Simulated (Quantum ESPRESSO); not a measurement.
**ZnO (P6_3mc): phonons against volume**

Which modes of ZnO drive its thermal expansion?

Main program and level: Quantum ESPRESSO 7.5; DFT LDA, scalar-relativistic, plane waves, GBRV ultrasoft pseudopotentials.

Experimental background.

“Local structures of polar wurtzites Zn1-xMgxO studied by Raman and 67Zn/25Mg NMR spectroscopies and by total neutron scattering” (2008, arxiv:0808.0492) reports for ZnO, wurtzite, by time-of-flight neutron powder diffraction (polycrystalline, from oxalate precursor, 298 K): lattice constant a (a, Rietveld) 3.24945 ± 1e-05 Å; lattice constant c (c, Rietveld) 5.20574 ± 3e-05 Å.

## Step 1: Set-up

It takes space group P6_3mc (No. 186, hexagonal). The conventional cell has a = 3.249 Å, b = 3.249 Å, c = 5.206 Å, α = 90.00°, β = 90.00°, γ = 120.00°. Nearest to Zn lie 4 O at 1.97 to 1.98 Å. O has 4 Zn at 1.97 to 1.98 Å nearest. Farther neighbours and most contacts between anions are not listed.

## Step 2: Probe on a coarse mesh

Before spending time, one coarse run tells the gap and the pressure of the starting cell.

probe.in reads:

```
 &control
    calculation='scf',
    prefix='x',
    outdir='./tmp',
    pseudo_dir='./pseudo',
    tprnfor=.true.,
    tstress=.true.,
    verbosity='high',
 /
 &system
    ibrav=0,
    nat=4,
    ntyp=2,
    ecutwfc=45.0,
    ecutrho=270.0,
    occupations='smearing',
    smearing='gaussian',
    degauss=0.01,
 /
 &electrons
    conv_thr=1.0d-07,
    mixing_beta=0.7,
    electron_maxstep=100,
 /
ATOMIC_SPECIES
 Zn     65.3800  Zn.upf
 O      15.9990  O.upf
CELL_PARAMETERS angstrom
     3.249308000    0.000000000    0.000000000
    -1.624654000    2.813983273    0.000000000
     0.000000000    0.000000000    5.205709000
ATOMIC_POSITIONS crystal
 Zn     0.333333333   0.666666667   0.500000000
 Zn     0.666666667   0.333333333   0.000000000
 O      0.666666667   0.333333333   0.379010000
 O      0.333333333   0.666666667   0.879010000
K_POINTS automatic
 6 6 4 0 0 0
```

Launch:

```bash
$ OMP_NUM_THREADS=1 mpirun -n 8 pw.x -nk 8 -in probe.in > probe.out
```

The program printed:

```text
Program PWSCF v.7.5

     This program is part of the open-source Quantum ESPRESSO suite
     for quantum simulation of materials; please cite
         "P. Giannozzi et al., J. Phys.:Condens. Matter 21 395502 (2009);
         "P. Giannozzi et al., J. Phys.:Condens. Matter 29 465901 (2017);
         "P. Giannozzi et al., J. Chem. Phys. 152 154105 (2020);
     in publications or presentations arising from this work. More details at

     Message from routine setup:
     using ibrav=0 with symmetry is DISCOURAGED, use correct ibrav instead

     G-vector sticks info
     --------------------
     sticks:   dense  smooth     PW     G-vecs:    dense   smooth      PW
     Sum         703     463    151                24045    13093    2297

     Using Slab Decomposition

     bravais-lattice index     =            0
     lattice parameter (alat)  =       6.1403  a.u.
     unit-cell volume          =     321.2099 (a.u.)^3
     number of atoms/cell      =            4
     number of atomic types    =            2
     number of electrons       =        52.00
     number of Kohn-Sham states=           31
     kinetic-energy cutoff     =      45.0000  Ry
     charge density cutoff     =     270.0000  Ry
     scf convergence threshold =      1.0E-07
     mixing beta               =       0.7000
     number of iterations used =            8  plain     mixing
     Exchange-correlation= SLA  PZ   NOGX NOGC
                           (   1   1   0   0   0   0   0)

     celldm(1)=   6.140302  celldm(2)=   0.000000  celldm(3)=   0.000000
     celldm(4)=   0.000000  celldm(5)=   0.000000  celldm(6)=   0.000000

     crystal axes: (cart. coord. in units of alat)
               a(1) = (   1.000000   0.000000   0.000000 )
               a(2) = (  -0.500000   0.866025   0.000000 )
               a(3) = (   0.000000   0.000000   1.602098 )

     reciprocal axes: (cart. coord. in units 2 pi/alat)
               b(1) = (  1.000000  0.577350 -0.000000 )
               b(2) = (  0.000000  1.154701  0.000000 )
               b(3) = (  0.000000 -0.000000  0.624182 )

     PseudoPot. # 1 for Zn read from file:
     ./pseudo/Zn.upf
     Pseudo is Ultrasoft, Zval = 20.0
     Using radial grid of  943 points,  6 beta functions with:
                l(1) =   0
                l(2) =   0
                l(3) =   1
                l(4) =   1
                l(5) =   2
                l(6) =   2
     Q(r) pseudized with  8 coefficients,  rinner =    1.100   1.100   1.100
                                                       1.100   1.100

     PseudoPot. # 2 for O  read from file:
     ./pseudo/O.upf
     Pseudo is Ultrasoft + core correction, Zval =  6.0
     Using radial grid of  737 points,  5 beta functions with:
                l(1) =   0
                l(2) =   0
                l(3) =   1
                l(4) =   1
                l(5) =   2
     Q(r) pseudized with  8 coefficients,  rinner =    0.900   0.900   0.900
                                                       0.900   0.900

     atomic species   valence    mass     pseudopotential
     Zn               20.00    65.38000     Zn( 1.00)
     O                 6.00    15.99900     O ( 1.00)

     12 Sym. Ops. (no inversion) found ( 6 have fractional translation)

                                    s                        frac. trans.

      isym =  1     identity

 cryst.   s( 1) = (     1          0          0      )
                  (     0          1          0      )
                  (     0          0          1      )

 cart.    s( 1) = (  1.0000000  0.0000000  0.0000000 )
                  (  0.0000000  1.0000000  0.0000000 )
                  (  0.0000000  0.0000000  1.0000000 )

      isym =  2     180 deg rotation - cart. axis [0,0,1]

 cryst.   s( 2) = (    -1          0          0      )    f =(  0.0000000 )
                  (     0         -1          0      )       (  0.0000000 )
                  (     0          0          1      )       (  0.5000000 )

 cart.    s( 2) = ( -1.0000000  0.0000000  0.0000000 )    f =(  0.0000000 )
                  (  0.0000000 -1.0000000  0.0000000 )       (  0.0000000 )
                  (  0.0000000  0.0000000  1.0000000 )       (  0.8010489 )

      isym =  3      60 deg rotation - cryst. axis [0,0,1]

 cryst.   s( 3) = (     1          1          0      )    f =(  0.0000000 )
                  (    -1          0          0      )       (  0.0000000 )
                  (     0          0          1      )       (  0.5000000 )

 cart.    s( 3) = (  0.5000000 -0.8660254  0.0000000 )    f =(  0.0000000 )
                  (  0.8660254  0.5000000  0.0000000 )       (  0.0000000 )
                  (  0.0000000  0.0000000  1.0000000 )       (  0.8010489 )

      isym =  4      60 deg rotation - cryst. axis [0,0,-1]

 cryst.   s( 4) = (     0         -1          0      )    f =(  0.0000000 )
                  (     1          1          0      )       ( -0.0000000 )
                  (     0          0          1      )       (  0.5000000 )

 cart.    s( 4) = (  0.5000000  0.8660254  0.0000000 )    f =(  0.0000000 )
                  ( -0.8660254  0.5000000  0.0000000 )       ( -0.0000000 )
                  (  0.0000000  0.0000000  1.0000000 )       (  0.8010489 )

      isym =  5     120 deg rotation - cryst. axis [0,0,1]

 cryst.   s( 5) = (     0          1          0      )
                  (    -1         -1          0      )
                  (     0          0          1      )

 cart.    s( 5) = ( -0.5000000 -0.8660254  0.0000000 )
                  (  0.8660254 -0.5000000  0.0000000 )
                  (  0.0000000  0.0000000  1.0000000 )

      isym =  6     120 deg rotation - cryst. axis [0,0,-1]

 cryst.   s( 6) = (    -1         -1          0      )
                  (     1          0          0      )
                  (     0          0          1      )

 cart.    s( 6) = ( -0.5000000  0.8660254  0.0000000 )
                  ( -0.8660254 -0.5000000  0.0000000 )
                  (  0.0000000  0.0000000  1.0000000 )

      isym =  7     inv. 180 deg rotation - cart. axis [0,1,0]

 cryst.   s( 7) = (     1          0          0      )    f =(  0.0000000 )
                  (    -1         -1          0      )       (  0.0000000 )
                  (     0          0          1      )       (  0.5000000 )

 cart.    s( 7) = (  1.0000000  0.0000000  0.0000000 )    f =(  0.0000000 )
                  (  0.0000000 -1.0000000  0.0000000 )       (  0.0000000 )
                  (  0.0000000  0.0000000  1.0000000 )       (  0.8010489 )

      isym =  8     inv. 180 deg rotation - cart. axis [1,0,0]

[...]
-114.2336-114.2336 -68.8933 -68.8933 -68.8912 -68.8912 -68.8906 -68.8906
[...]
occupation numbers
[...]
k = 0.1667 0.4811 0.0000 (  1646 PWs)   bands (ev):

  -114.2336-114.2336 -68.8937 -68.8926 -68.8921 -68.8919 -68.8914 -68.8907
[...]
occupation numbers
[...]
k = 0.1667 0.4811 0.1560 (  1629 PWs)   bands (ev):

  -114.2336-114.2336 -68.8936 -68.8930 -68.8919 -68.8916 -68.8912 -68.8907
[...]
occupation numbers
[...]
k = 0.1667 0.4811-0.3121 (  1626 PWs)   bands (ev):

  -114.2336-114.2336 -68.8935 -68.8935 -68.8916 -68.8916 -68.8909 -68.8909
[...]
7.0864   7.0864  14.5277  14.5277  16.8409  16.8409  18.4803

     occupation numbers
[...]
1.0000   1.0000   0.0000   0.0000   0.0000   0.0000   0.0000

          k = 0.3333 0.5774 0.0000 (  1632 PWs)   bands (ev):

  -114.2336-114.2336 -68.8931 -68.8931 -68.8920 -68.8917 -68.8917 -68.8910
[...]
6.4226   6.6326  15.9009  15.9310  15.9310  16.3684  19.0384

     occupation numbers
[...]
1.0000   1.0000   0.0000   0.0000   0.0000   0.0000   0.0000

          k = 0.3333 0.5774 0.1560 (  1638 PWs)   bands (ev):

  -114.2336-114.2336 -68.8934 -68.8934 -68.8918 -68.8915 -68.8915 -68.8912
[...]
6.7841   6.7841  16.0262  16.0262  16.0278  16.3397  17.9781

     occupation numbers
     1.0000   1.0000   1.0000   1.0000   1.0000   1.0000   1.0000   1.0000
     1.0000   1.0000   1.0000   1.0000   1.0000   1.0000   1.0000   1.0000
     1.0000   1.0000   1.0000   1.0000   1.0000   1.0000   1.0000   1.0000
     1.0000   1.0000   0.0000   0.0000   0.0000   0.0000   0.0000

          k = 0.3333 0.5774-0.3121 (  1620 PWs)   bands (ev):

  -114.2336-114.2336 -68.8934 -68.8934 -68.8915 -68.8915 -68.8913 -68.8913
    -8.4785  -8.4785   2.5552   2.5552   2.8071   2.8071   3.3518   3.3518
     3.7661   3.7661   4.3036   4.3036   4.6013   4.6013   5.6405   5.6405
     7.1287   7.1287  16.2296  16.2296  16.2631  16.2631  17.0404

     occupation numbers
     1.0000   1.0000   1.0000   1.0000   1.0000   1.0000   1.0000   1.0000
     1.0000   1.0000   1.0000   1.0000   1.0000   1.0000   1.0000   1.0000
     1.0000   1.0000   1.0000   1.0000   1.0000   1.0000   1.0000   1.0000
     1.0000   1.0000   0.0000   0.0000   0.0000   0.0000   0.0000

     the Fermi energy is     8.7508 ev

!    total energy              =    -987.19361948 Ry
     estimated scf accuracy    <       0.00000001 Ry
     smearing contrib. (-TS)   =      -0.00000006 Ry
     internal energy E=F+TS    =    -987.19361942 Ry

     The total energy is F=E-TS. E is the sum of the following terms:
     one-electron contribution =    -805.72570139 Ry
     hartree contribution      =     423.55991669 Ry
     xc contribution           =     -97.60170002 Ry
     ewald contribution        =    -507.42613470 Ry

     convergence has been achieved in   8 iterations

     Forces acting on atoms (cartesian axes, Ry/au):

     atom    1 type  1   force =     0.00000000    0.00000000   -0.00215019
     atom    2 type  1   force =     0.00000000    0.00000000   -0.00215019
     atom    3 type  2   force =     0.00000000    0.00000000    0.00215019
     atom    4 type  2   force =     0.00000000    0.00000000    0.00215019
     The non-local contrib.  to forces
     atom    1 type  1   force =     0.00000000    0.00000000   -0.04699800
     atom    2 type  1   force =     0.00000000    0.00000000   -0.04699800
     atom    3 type  2   force =     0.00000000    0.00000000   -0.01173227
     atom    4 type  2   force =    -0.00000000   -0.00000000   -0.01173227
     The ionic contribution  to forces
     atom    1 type  1   force =     0.00000006   -0.00000003   -0.16216408
     atom    2 type  1   force =    -0.00000006    0.00000003   -0.16216408
     atom    3 type  2   force =    -0.00000005    0.00000003    0.16216408
     atom    4 type  2   force =     0.00000005   -0.00000003    0.16216408
     The local contribution  to forces
     atom    1 type  1   force =     0.00000097   -0.00000056    0.20703206
     atom    2 type  1   force =    -0.00000291    0.00000168    0.20703200
     atom    3 type  2   force =    -0.00000015    0.00000009   -0.14831870
     atom    4 type  2   force =     0.00000005   -0.00000003   -0.14831879
     The core correction contribution to forces
[...]
The Hubbard contrib.    to forces
     atom    1 type  1   force =     0.00000000    0.00000000    0.00000000
     atom    2 type  1   force =     0.00000000    0.00000000    0.00000000
     atom    3 type  2   force =     0.00000000    0.00000000    0.00000000
     atom    4 type  2   force =     0.00000000    0.00000000    0.00000000
     The SCF correction term to forces
     atom    1 type  1   force =    -0.00000000    0.00000000   -0.00002965
     atom    2 type  1   force =     0.00000000   -0.00000000   -0.00002965
     atom    3 type  2   force =     0.00000000   -0.00000000    0.00000604
     atom    4 type  2   force =    -0.00000000    0.00000000    0.00000604

     Total force =     0.004300     Total SCF correction =     0.000043

     Computing stress (Cartesian axis) and pressure

          total   stress  (Ry/bohr**3)                   (kbar)     P=      -66.06
  -0.00048812   0.00000000   0.00000000          -71.80        0.00        0.00
   0.00000000  -0.00048812   0.00000000            0.00      -71.80        0.00
   0.00000000   0.00000000  -0.00037099            0.00        0.00      -54.58

     kinetic stress (kbar)  33605.84     -0.00      0.00
                                0.00  33605.84      0.00
                                0.00      0.00  33636.68

     local   stress (kbar)  -2992.12     -0.00      0.00
                               -0.00  -2992.12     -0.00
                                0.00     -0.00  -9040.35

     nonloc. stress (kbar)  -1731.63      0.00      0.00
                                0.00  -1731.63      0.00
                               -0.00      0.00  -1736.70

     hartree stress (kbar)  63743.17     -0.00     -0.00
                               -0.00  63743.17     -0.00
                               -0.00     -0.00  66492.19

     exc-cor stress (kbar) -13886.32      0.00      0.00
                                0.00 -13886.32      0.00
                                0.00      0.00 -13886.32

     corecor stress (kbar)   -251.54     -0.00     -0.00
                               -0.00   -251.54      0.00
                               -0.00      0.00   -251.60

     ewald   stress (kbar) -78559.21      0.00     -0.00
                                0.00 -78559.21      0.00
                               -0.00      0.00 -75268.47

     hubbard stress (kbar)      0.00      0.00      0.00
                                0.00      0.00      0.00
                                0.00      0.00      0.00

     DFT-D   stress (kbar)      0.00      0.00      0.00
[...]
XDM     stress (kbar)      0.00      0.00      0.00
[...]
dft-nl  stress (kbar)      0.00      0.00      0.00
                                0.00      0.00      0.00
                                0.00      0.00      0.00

     TS-vdW  stress (kbar)      0.00      0.00      0.00
                                0.00      0.00      0.00
                                0.00      0.00      0.00

     MDB     stress (kbar)      0.00      0.00      0.00
                                0.00      0.00      0.00
                                0.00      0.00      0.00

     3D-RISM stress (kbar)      0.00      0.00      0.00
                                0.00      0.00      0.00
                                0.00      0.00      0.00

     Writing all to output data dir ./tmp/x.save/ :
     XML data file, charge density, pseudopotentials, collected wavefunctions

   JOB DONE.
```

Wall time 3.1 s (8 MPI ranks of Arm Neoverse V2, shared host); 24 s of CPU time.

A gap read on the k-mesh alone can miss the band edges.

This step gave:

| Item | Value |
| --- | --- |
| volume per atom | 11.90 Å³ |
| pressure | -6.606 GPa |
| gap on the k-mesh | 0.7439 eV |

Force by atom:

```
atom  x (eV/Å)  y (eV/Å)  z (eV/Å)    size
 Zn1    0.0000    0.0000   -0.0553  0.0553
 Zn2    0.0000    0.0000   -0.0553  0.0553
  O3    0.0000    0.0000    0.0553  0.0553
  O4    0.0000    0.0000    0.0553  0.0553
```

The start is under -6.6 GPa at this level and looks like an insulator or semiconductor on this mesh.

[end of part 1 of 9]

[Logs are printed without paths, hosts, clocks, repeated set-up lines and the standing remarks that a program may print on its own settings, such as how far it seeks lower states.]

[Hosts, paths, dates, database ids (printed as entryN), source tags and the programs' standing remarks are cut or masked in the printed files.]

[A step with changed settings may run another functional than the one named; its input shows which.]

[Of the runs on displaced cells, only some may be shown.]
